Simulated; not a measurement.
Crystal: ThP.

```
Th P
1.0
     0.00000    2.91200    2.91200
     2.91200    0.00000    2.91200
     2.91200    2.91200    0.00000
Th P
1 1
Direct
  0.50000 0.50000 0.50000
  0.00000 0.00000 0.00000
```

```yaml
Program: an electronic-structure code
Task: relaxation of cell and atoms
Functional: PBE
Potentials_or_basis: built-in PAW
Cutoff: "420 eV (not typed: the program's choice for these potentials)"
k_mesh: 8 × 8 × 8
Occupations: fermi-dirac, width 0.05 eV
Spin: no spin polarisation
Hubbard_terms: Th f U = 2 eV
```

At the start: volume 24.69 Å³/atom.

Question: How do energy, volume and symmetry change on relaxing?

Answer: It ends after 4 steps and the volume is 25.35 Å³/atom (+2.7 %); space group Fm-3m (No. 225, to 0.05 Å).

Step by step:
```csv
step,energy change (eV),largest force (eV/Å),volume (Å³)
1,0.0000,0.0000,49.39
2,-0.0121,0.0000,50.82
3,-0.0122,0.0000,50.70
4,-0.0124,0.0000,50.70
```

Final structure:
```
Th P
1.0
     0.00000    2.93765    2.93765
     2.93765    0.00000    2.93765
     2.93765    2.93765    0.00000
Th P
1 1
Direct
  0.50000 0.50000 0.50000
  0.00000 0.00000 0.00000
```

Caveat: the magnetic or orbital state may not be the lowest; the plane-wave basis is chosen anew once the cell has moved, so the energies of steps on either side of that aren't comparable; U without spin polarisation on a metal has little footing; the U is typed as a test and isn't derived for this compound.

The PBE+U cell relaxation behind this (2 atoms in its input) took 6.1 s of wall time on 2 threads of Arm Neoverse V1, with a peak memory of 0.35 GiB. Command: `dft run input.yaml --threads 2 --pin off --max-ram 5632MiB --backend cpu --events-out ev --progress --plain --runs-dir out`. The host was shared, and the program was a development build.
